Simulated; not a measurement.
# RaF2 (Fm-3m): further runs

The runs below take RaF2 through phonons, ladder of functionals, with RPBE, r2SCAN+rVV10, exchange-only PBE.

Everything below comes from runs of the program. Logs are shortened: lines on timing, memory, paths and dates and some standing lists are left out, and cuts for length are marked.

## 1. The structure

It takes space group Fm-3m (No. 225, cubic). Conventional cell: a = 6.368 Å, b = 6.368 Å, c = 6.368 Å, α = 90.00°, β = 90.00°, γ = 90.00°. Ra (site symmetry m-3m) has 8 F at 2.76 Å as nearest neighbours. Around F (site symmetry -43m) lie 4 Ra at 2.76 Å.

## 2. Phonons, RPBE

File input.yaml:

```yaml
crystal:
  lattice:
    - [0.0, 3.184, 3.184]
    - [3.184, 0.0, 3.184]
    - [3.184, 3.184, 0.0]
  atoms:
    - { symbol: Ra, position: [0.0, 0.0, 0.0] }
    - { symbol: F, position: [0.75, 0.75, 0.75] }
    - { symbol: F, position: [0.25, 0.25, 0.25] }
hamiltonian:
  xc: rpbe
  pseudopotentials: { kind: paw, partial_waves: polarizable }
kpoints:
  mp_grid: { grid: [5, 5, 5] }
scf:
  occupations: { method: fixed }
phonons:
  method: dfpt
  dielectric: true
  rigid_motions: translations
```

Potentials or basis: built-in PAW earlier set with built-in PAW polarizable.

Command:

```bash
$ dft run input.yaml --threads 2 --pin off --max-ram 5120MiB --backend cpu --events-out ev --progress --plain --runs-dir out
```

Output:

```text
Warning: RAYON_NUM_THREADS=2 ignored (pool sized by the plan → 2); use --threads N
Engine: dft, aarch64-unknown-linux-gnu
Pseudopotentials: kind: paw
Pseudopotential: Ra, paw, valence charge 20, recommended cutoff 540 eV (normal), Ra.paw
Pseudopotential: F, paw, valence charge 7, recommended cutoff 420 eV (normal), F.paw
Functional definition: RPBE
  parameter kappa = 0.804
  parameter beta = 0.06672455060314922
  exchange = rpbe_x(kappa = kappa, mu = beta*pi^2/3)
  correlation = pbe_c(beta = beta)
Crystal: 3 atoms, lattice volume = 64.558 Å³
Basis set: ecut = 540 eV, 1837 PW (Γ), exchange–correlation on 80×80×80 points (8 copies of the dense FFT grid, shifted against one another)
Bands: 21, of which v1, the nominal top of the filled ones, is band 17 counted from 1 (16 counted from 0)
Symmetry: 48 space group operations
k-points: 27 of 125 (irreducible under 4 space group operations, time reversal used)
Non-local potential: Ra, projectors of the file, l = 0: 3, l = 1: 3, l = 2: 3, l = 3: 3
Non-local potential: F, projectors of the file, l = 0: 2, l = 1: 2, l = 2: 1
PAW form: soft (Blöchl's): semilocal exchange-correlation on the pseudo side does not see the compensation charge
PAW frozen core: Ra, regenerated for the run's functional, and the local potential with it (the file was generated under x = pbe(κ = 0.804, μ = 0.2195149727645171), c = pbe(β = 0.06672455060314922))
PAW frozen core: F, regenerated for the run's functional, and the local potential with it (the file was generated under x = pbe(κ = 0.804, μ = 0.2195149727645171), c = pbe(β = 0.06672455060314922))
PAW one-centre angular grid: Ra, 590 points (default); XC on 64 Gauss nodes
PAW one-centre angular grid: F, 110 points (default); XC on 64 Gauss nodes
Initial density: superposition of atomic densities (chi_scale 0.1, normalization cell, long waves kept (reshape's long-wave potential 0.00 eV rms))
Initial wavefunctions: pseudopotential atomic-orbital guess
Functional: x = rpbe, c = pbe(β = 0.06672455060314922)
Partial waves of F: polarizable
Partial waves of Ra: polarizable
SCF iter   1: F=—  HF=-17009.820464 eV  |F-HF|=—  |Δ(HF+E_count)|=         —  Δρ=2.12e-1  dr2=2.78e1  ethr=3.10e-3  ⟨swp⟩=6.7  Hψ=2681  notcnv=0  defer=36
preconditioner: auto → none  [insulator: Δε(μ)=2.631 eV  Ē_g=13.019 eV  n_scr=14 (ndim 8)  ℏωp=21.7 eV  f_vac=0.027  ε∞_Penn≈3.8]
SCF iter   2: F=—  HF=-17006.178293 eV  |F-HF|=—  |Δ(HF+E_count)|=    3.64e0  Δρ=1.72e-1  dr2=1.23e1  ethr=3.10e-3  ⟨swp⟩=4.7  Hψ=1838  notcnv=0  defer=34
SCF iter   3: F=—  HF=-17002.436136 eV  |F-HF|=—  |Δ(HF+E_count)|=    3.74e0  Δρ=2.64e-2  dr2=4.35e-1  ethr=3.10e-3  ⟨swp⟩=3.7  Hψ=1273  notcnv=0  defer=45
SCF iter   4: F=—  HF=-17002.449341 eV  |F-HF|=—  |Δ(HF+E_count)|=   1.32e-2  Δρ=1.34e-2  dr2=7.68e-2  ethr=1.28e-3  ⟨swp⟩=2.4  Hψ=1179  notcnv=0  defer=27
SCF iter   5: F=—  HF=-17002.439470 eV  |F-HF|=—  |Δ(HF+E_count)|=   9.87e-3  Δρ=1.36e-3  dr2=1.12e-3  ethr=2.26e-4  ⟨swp⟩=3.0  Hψ=1040  notcnv=0  defer=44
SCF iter   6: F=—  HF=-17002.440043 eV  |F-HF|=—  |Δ(HF+E_count)|=   5.72e-4  Δρ=3.75e-4  dr2=8.23e-5  ethr=3.28e-6  ⟨swp⟩=2.1  Hψ=951  notcnv=0  defer=49
SCF iter   7: F=—  HF=-17002.440082 eV  |F-HF|=—  |Δ(HF+E_count)|=   3.98e-5  Δρ=1.15e-4  dr2=8.76e-6  ethr=2.42e-7  ⟨swp⟩=2.0  Hψ=872  notcnv=0  defer=49
SCF iter   8: F=—  HF=-17002.440072 eV  |F-HF|=—  |Δ(HF+E_count)|=   1.05e-5  Δρ=2.50e-5  dr2=4.24e-7  ethr=2.58e-8  ⟨swp⟩=2.0  Hψ=750  notcnv=0  defer=24
SCF iter   9: F=—  HF=-17002.440081 eV  |F-HF|=—  |Δ(HF+E_count)|=   9.19e-6  Δρ=4.37e-6  dr2=1.34e-8  ethr=1.25e-9  ⟨swp⟩=2.0  Hψ=728  notcnv=0  defer=14
SCF iter  10: F=—  HF=-17002.440081 eV  |F-HF|=—  |Δ(HF+E_count)|=   4.02e-9  Δρ=4.71e-7  dr2=1.11e-10  ethr=3.95e-11  ⟨swp⟩=2.2  Hψ=874  notcnv=0  defer=14
SCF iter  11: F=-17002.440081 eV  HF=-17002.440081 eV  |F-HF|=3.64e-12  |Δ(HF+E_count)|=  3.27e-11  Δρ=2.35e-8  dr2=2.91e-13  ethr=1.00e-12  ⟨swp⟩=10.4  Hψ=4155  notcnv=0
SCF 1 converged in 11 iterations: F = -17002.440081 eV  dr2 = 2.91e-13
NSCF: frozen V_eff on 6 k-points
DFPT response loops at Γ: preconditioner auto → none (the input reference at scf.mixing.eps_inf says where Resta's filter doesn't serve); β = 0.50; Broyden in place of MSR1
SCF converged after 11 iterations
Free energy (F): -17002.440081 eV
Harris-Foulkes:  -17002.440081 eV  (|F-HF|=3.64e-12)
Internal energy: -17002.440081 eV  (E = F + TS)
E sigma→0 (E₀):  -17002.440081 eV
Fermi energy:    4.950121 eV
--- Per-component energies (eV) ---
  E_band       = -591.268625
  E_kinetic    = 742.659255
  E_local      = -4097.058561  (includes V_loc(G=0)·N_el)
  E_nonlocal   = 629.479456
  E_hartree    = 1544.570816
  E_xc         = -762.898280
  E_vxc        = -403.182911  (∫ρ·V_xc dr)
  E_paw        = -11849.143944  (= ΣΔE_a)
  E_vpaw       = -552.308900  (= ΣTr[D̂ρ^β])
  E_aug_tail   = 0.001404  (compensation charges beyond the density's cutoff)
  E_ewald      = -3210.003068
  E_core_change = -0.047159  (= ΣΔE_core)
  E_smearing   = -0.000000  (= −TS)
  E_closure    = 0.000000  (closes the sum)
  Σ components = -17002.440081   (vs F -17002.440081, Δ=0.00e0)
--- Band table (eV; the first three rows and the last of 27) ---
  k-point 0: bands = ["-53.7221", "-53.7221", "-53.7176", "-53.7176", "-53.7176", "-19.8871", "-14.2054", "-14.1562", "-1.4454", "-1.4454", "-1.4454", "3.5522", "3.5522", "3.5522", "4.8070", "4.8070", "4.8070", "11.3136", "14.8783", "14.8783", "16.9732"]
  k-point 1: bands = ["-53.7221", "-53.7221", "-53.7176", "-53.7176", "-53.7176", "-19.8517", "-14.2521", "-14.1821", "-1.5641", "-1.5229", "-1.5229", "3.6944", "3.6944", "3.9338", "4.5642", "4.7989", "4.7989", "12.2196", "14.7639", "14.7639", "16.4106"]
  k-point 2: bands = ["-53.7221", "-53.7221", "-53.7176", "-53.7175", "-53.7175", "-19.7929", "-14.3263", "-14.2277", "-1.7266", "-1.6399", "-1.6399", "3.8818", "3.8818", "4.2407", "4.5809", "4.8274", "4.8274", "13.6964", "14.6929", "14.6929", "15.0429"]
  k-point 26: bands = ["-53.7221", "-53.7221", "-53.7176", "-53.7175", "-53.7175", "-19.7562", "-14.3384", "-14.2887", "-1.9331", "-1.7392", "-1.5716", "3.7628", "4.3589", "4.4600", "4.5541", "4.7433", "4.8714", "12.8290", "15.2388", "15.2410", "15.5775"]
--- Phonons (Γ-DFPT): 2 representative perturbations + reference, on 27 of 125 k-points (Σ response iterations 7) ---
  k mesh reduced under 4 symmetry operations, with k and −k counted as one. Each operation leaves every solved perturbation unchanged. A smaller set is not considered because the run solves the response to a homogeneous field
  ASR residual: 1.649e-4 → 0.000e0 eV/Å²; symmetrization residual: 5.076e-6 eV/Å²
  ASR residual per site (eV/Å²): 1.65e-4 1.91e-5 1.91e-5
  Γ frequencies (cm⁻¹): 0.00 0.00 0.00 170.34 170.34 170.34 234.23 234.23 234.23
  ε∞ (high-frequency dielectric tensor):
        2.372587    -0.000000    -0.000000
        0.000000     2.372587     0.000000
       -0.000000    -0.000000     2.372587
  ε⁰ (static dielectric tensor: ions relaxed, cell fixed):
        8.035500     0.000000    -0.000000
        0.000000     8.035500     0.000000
       -0.000000     0.000000     8.035500
  ε⁰ − ε∞ (ionic part):
        5.662913     0.000000    -0.000000
        0.000000     5.662913     0.000000
       -0.000000     0.000000     5.662913
  softest optical mode at Γ: 170.34 cm⁻¹; the repairs (sum rule, projections) moved no ω² at Γ by more than (0.96 cm⁻¹)²
  Born effective charges Z* (e; rows j = field, columns β = displacement):
    site 0:
         2.64813   -0.00000   -0.00000
         0.00000    2.64813    0.00000
         0.00000    0.00000    2.64813
    site 1:
        -1.32406    0.00000    0.00000
        -0.00000   -1.32406   -0.00000
         0.00000   -0.00000   -1.32406
    site 2:
        -1.32406    0.00000    0.00000
        -0.00000   -1.32406   -0.00000
         0.00000   -0.00000   -1.32406
  Z* charge neutrality: 4.180e-5 e pre-enforcement
  k-mesh period / interband length: 22.5 Å / 1.00 Å = 22.51 at k = (0.0000, 0.0000, 0.0000), direct gap 6.507 eV — 14 or more, which is no proof of convergence
  optical modes at Γ without the LO–TO term, one row a degenerate level:
      ω (cm⁻¹)  modes    IR ((D/Å)²/amu)
        170.34      3            14.9210
        234.23      3             0.0000
  optical modes at Γ + LO–TO along q̂ = [1.0000, 0.0000, 0.0000]:
      ω (cm⁻¹)  modes    IR ((D/Å)²/amu)
        170.34      2             9.9473
        234.23      3             0.0000
        313.49      1             4.9737
  optical modes at Γ + LO–TO along q̂ = [0.0000, 1.0000, 0.0000]:
      ω (cm⁻¹)  modes    IR ((D/Å)²/amu)
        170.34      2             9.9473
        234.23      3             0.0000
        313.49      1             4.9737
  optical modes at Γ + LO–TO along q̂ = [0.0000, 0.0000, 1.0000]:
      ω (cm⁻¹)  modes    IR ((D/Å)²/amu)
        170.34      2             9.9473
        234.23      3             0.0000
        313.49      1             4.9737
```

second_order_force_constants.tsv:

```text
# format = dft-second-order-force-constants/2
# a1_ang = 0e0 3.184e0 3.184e0
[... 80 lines left out ...]
2	0	0	0	0	0	-1.735481004353526e0	3.1088789146730844e-30	4.341131691535246e-30	-1.5311571042310608e-30	-1.735481004353526e0	-1.2667825608428648e-29	2.3641860028433534e-30	-1.28386769937174e-29	-1.7354810043535265e0
2	1	0	0	0	1	-1.0487610146836914e0	-2.270714202875759e-30	-8.703491410901962e-31	2.3693218160283855e-30	-1.0487610146836914e0	-6.95046717707751e-32	1.1065965476016972e-30	1.0134671351797738e-31	-1.0487610146836914e0
2	2	0	0	0	2	2.7842420190372175e0	-8.381647117973254e-31	-3.47078255044505e-30	-8.381647117973247e-31	2.7842420190372175e0	1.2737330280199423e-29	-3.4707825504450504e-30	1.2737330280199423e-29	2.784242019037218e0
```

It took 15 s on 2 threads of Arm Neoverse V2, shared host; peak memory 0.69 GiB.

Results:

```yaml
Free_energy: -17002.4401 eV
Band_gap_on_the_k_mesh: 6.36 eV, indirect (least direct gap 6.51 eV)
Electronic_dielectric_tensor_diagonal: 2.37
Born_charges_mean_of_the_diagonal: Ra +2.65; F -1.32 e
Highest_phonon_frequency_at_Γ_LO-TO_splitting_left_out: 234 cm⁻¹
Static_dielectric_tensor_diagonal: 8.04
```

Phonon frequencies in cm⁻¹ (negative: imaginary):
| q point | frequencies |
| --- | --- |
| (0.000, 0.000, 0.000) | 0 0 0 170 170 170 234 234 234 |

Electronic dielectric tensor:
```
2.37 0.00 0.00
0.00 2.37 0.00
0.00 0.00 2.37
```

Born effective charge tensors (e):
atom 1, Ra
```
2.65 0.00 0.00
0.00 2.65 0.00
0.00 0.00 2.65
```
atom 2, F
```
-1.32  0.00  0.00
 0.00 -1.32  0.00
 0.00  0.00 -1.32
```
atom 3, F
```
-1.32  0.00  0.00
 0.00 -1.32  0.00
 0.00  0.00 -1.32
```

Static dielectric tensor, electrons and zone-centre modes:
```
8.04 0.00 0.00
0.00 8.04 0.00
0.00 0.00 8.04
```

Caveat: odd divisions of the mesh miss points on the zone boundary, where band edges often lie, so the gap on the mesh can be too wide; spin-orbit coupling is left out, which moves the levels of the heavy elements; the PAW data sets come from PBE, with cores solved anew for the run's functional, which leaves a small shift of forces and pressure. A k mesh can miss the band edges.

## 3. Phonons, r2SCAN+rVV10

File input.yaml:

```yaml
crystal:
  lattice:
    - [0.0, 3.184, 3.184]
    - [3.184, 0.0, 3.184]
    - [3.184, 3.184, 0.0]
  atoms:
    - { symbol: Ra, position: [0.0, 0.0, 0.0] }
    - { symbol: F, position: [0.75, 0.75, 0.75] }
    - { symbol: F, position: [0.25, 0.25, 0.25] }
hamiltonian:
  xc: r2scan
  pseudopotentials: { kind: paw, core: small }
  dispersion: rvv10
kpoints:
  mp_grid: { grid: [6, 6, 6] }
scf:
  occupations: { method: fixed }
phonons:
  method: fd
  amplitude: 0.01
  supercell: [1, 1, 1]
```

Potentials or basis: built-in PAW earlier set.

Command:

```bash
$ dft run input.yaml --threads 2 --pin off --max-ram 5120MiB --backend cpu --events-out ev --progress --plain --runs-dir out
```

Output:

```text
Warning: of Ra the run reads no dataset of the core that `hamiltonian.pseudopotentials.core` asks for: this build lists none beside the file that it uses, or the input names that file
Warning: RAYON_NUM_THREADS=2 ignored (pool sized by the plan → 2); use --threads N
[... 3 set-up lines as earlier in the session ...]
Pseudopotential: F, paw, valence charge 7, recommended cutoff 500 eV (meta_gga), F.paw
Functional definition: r2SCAN+rVV10
  parameter k0 = 0.174
[... 105 lines left out ...]
  k-point 1: bands = ["-55.2542", "-55.2542", "-55.2483", "-55.2483", "-55.2483", "-20.9335", "-15.9572", "-15.9258", "-2.1946", "-2.1578", "-2.1578", "2.9239", "2.9239", "3.1022", "3.9018", "4.0797", "4.0797", "11.3880", "14.6453", "14.6453", "16.5911"]
  k-point 2: bands = ["-55.2542", "-55.2542", "-55.2483", "-55.2483", "-55.2483", "-20.8682", "-16.0423", "-15.9595", "-2.3642", "-2.2721", "-2.2721", "3.1039", "3.1039", "3.5504", "3.7358", "4.1013", "4.1013", "12.6643", "14.5053", "14.5053", "15.2124"]
  k-point 15: bands = ["-55.2542", "-55.2542", "-55.2483", "-55.2482", "-55.2482", "-20.7898", "-16.1070", "-16.0344", "-2.6715", "-2.4924", "-2.1658", "2.9037", "3.8339", "3.8861", "3.9066", "3.9900", "4.0541", "11.9423", "14.8970", "15.4172", "16.1548"]
--- Phonons: 3 displaced members + reference (amplitude 0.01 Å, Σ member SCF iterations 20) ---
  symmetry images taken by strict's conditions (phonons.symmetry_images: auto; settled by a nonlocal correlation, of whose share no term of the forces tells)
  ASR residual: 4.266e-4 → 0.000e0 eV/Å²; symmetrization residual: 1.023e-5 eV/Å²
  largest component of a force at the reference: 1.2e-17 eV/Å
  ASR residual per site (eV/Å²): 4.27e-4 3.23e-4 3.23e-4
  Γ frequencies (cm⁻¹): 0.00 0.00 0.00 175.61 175.61 175.61 232.60 232.60 232.60
  density of states and harmonic sums: on the 17×17×17 q-mesh, interpolated from the force constants of a 1×1×1 supercell (no non-analytic term)
  largest difference from the sums on the solved wave vectors: F 6.48e-1 eV, S 9.07e-4 and C_V 2.58e-4 eV/K
  zero-point energy: 0.085747 eV/cell   skipped modes (ω ≤ 0): 3   left out of the sums: 6.78e-5 of the cell's modes: C_V's classical limit lies that fraction below 3 k_B per atom; for a crystal, a wire or a layer, F and S can be off by more, and a phonons.interpolated_qmesh denser along its periods is the remedy for the sampling
```

phdos.tsv:

```text
# omega_inv_cm	omega_thz	g_bin_mean(omega)[modes/inv_cm]
# format = dft-phdos/2
# interpolated_qmesh = 17 17 17
# force_constants_supercell = 1 1 1
# lo_to_splitting: not included (the non-analytic LO-TO correction is not applied to the interpolated dynamical matrix; polar crystals: no LO-TO splitting at GAMMA, and LO and other optical branches, acoustic branches and sound speeds, and with them the density of states and the thermodynamics, can be off between the wave vectors that the force constants were sampled on, most near GAMMA; a larger extent of the force constants narrows that region and is not shown to mend the acoustic slopes)
# g_bin_mean(omega): the modes in a bin one row spacing wide, centred on omega, divided by that spacing. A flat band (one whose frequency is the same at every q-point) is counted whole in the row whose bin holds it (on the edge of two bins, in the lower row). The modes of the run's own cell are the sum of g_bin_mean times the row spacing in inv_cm (a plain sum, not the trapezoid rule); for a one-atom cell on a GAMMA-only q-mesh every row is zero, so that sum is 0, not 3
0.000000	0.000000	3.879927e-8
0.465195	0.013946	1.008781e-6
0.930390	0.027892	3.802328e-6
1.395585	0.041839	8.458241e-6
1.860781	0.055785	1.497652e-5
2.325976	0.069731	2.335716e-5
[... 493 lines left out ...]
232.132372	6.959153	7.549406e-3
232.597567	6.973100	3.821988e-4
```

phthermo.tsv:

```text
# format = dft-phthermo/1
# interpolated_qmesh = 17 17 17
# force_constants_supercell = 1 1 1
# non_analytic_term = not included (the non-analytic LO-TO correction is not applied to the interpolated dynamical matrix; polar crystals: no LO-TO splitting at GAMMA, and LO and other optical branches, acoustic branches and sound speeds, and with them the density of states and the thermodynamics, can be off between the wave vectors that the force constants were sampled on, most near GAMMA; a larger extent of the force constants narrows that region and is not shown to mend the acoustic slopes)
# zero_point_energy_ev = 8.5747237537e-2
# n_skipped_modes = 3
# share_of_modes_left_out = 6.7847208087e-5
# rigid_motions_known_by = geometry
# t_k	f_vib_ev	s_ev_per_k	c_v_ev_per_k
0.0000	8.5747237537e-2	0.0000000000e0	0.0000000000e0
10.0000	8.5742674894e-2	2.1828748030e-6	8.4167242378e-6
20.0000	8.5629166211e-2	2.5494296072e-5	7.4114014931e-5
30.0000	8.5163710301e-2	6.9354890633e-5	1.4381683115e-4
40.0000	8.4225309346e-2	1.1870845132e-4	2.0138404039e-4
50.0000	8.2783916734e-2	1.6982470667e-4	2.5936854753e-4
[... 93 lines left out ...]
990.0000	-1.2645122705e0	2.0566520017e-3	7.7165865834e-4
1000.0000	-1.2851176339e0	2.0644078150e-3	7.7173493297e-4
```

It took 48 s on 2 threads of Arm Neoverse V2, shared host; peak memory 1.2 GiB.

Results:

```yaml
Free_energy: -16989.1083 eV
Band_gap_on_the_k_mesh: 6.50 eV, indirect (least direct gap 6.65 eV)
Highest_phonon_frequency_at_Γ_LO-TO_splitting_left_out: 233 cm⁻¹
```

Phonon frequencies in cm⁻¹ (negative: imaginary):
```csv
q point,frequencies
"(0.000, 0.000, 0.000)",0 0 0 176 176 176 233 233 233
```

Caveat: spin-orbit coupling is left out, which moves the levels of the heavy elements; the PAW data sets come from PBE, with cores solved anew for the run's functional, which leaves a small shift of forces and pressure. r2SCAN opens gaps a little over a GGA but as a rule still falls short of measured ones.

(Part 1 of 2 ends here.)
